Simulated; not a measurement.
Crystal: Mn3Si.

```
CELL_PARAMETERS angstrom
2.79120 0.00000 0.00000
0.00000 2.79120 0.00000
0.00000 0.00000 5.68433
ATOMIC_POSITIONS crystal
Mn 0.50000 0.50000 0.00000
Mn 0.00000 0.00000 0.25345
Mn 0.00000 0.00000 0.74655
Si 0.50000 0.50000 0.50000
```

Measurements of this composition are mostly on another form, of space group No. 225.

Base run:

```yaml
Program: an electronic-structure code
Functional: LDA
Potentials_or_basis: all-electron LAPW, scalar-relativistic
Cutoff: 291 eV
Density_cutoff: 1165 eV
Basis_error_allowed: 0.002 eV/atom
k_mesh: 10 × 10 × 5
Occupations: fermi-dirac, width 0.05 eV
Spin: collinear spin, ferromagnetic start
Starting_moments: "[4.0, 4.0, 4.0, 0.0] μB"
```

Its results: pressure -18.8 GPa; net moment 1.01 μB per cell; site moments Mn +1.35, -0.18; Si +0.02 μB; largest force 0.219 eV/Å.

**Question.** The run is repeated on the same cell with these changes: functional from LDA to r2SCAN. What comes out?

**Answer.** Pressure 5.5 GPa; net moment 1.09 μB per cell; site moments Mn +3.20, -1.09; Si +0.10 μB; largest force 0.882 eV/Å.

Not every run made on this cell is shown here.

Wall time of the runs with 4 atoms in the input: LDA band structure, 38 s; r2SCAN band structure, 5 min. They ran on 4 threads of Arm Neoverse V1. Each time covers all that its run computed. The hosts were shared, so the times are rough. The program was a development build.
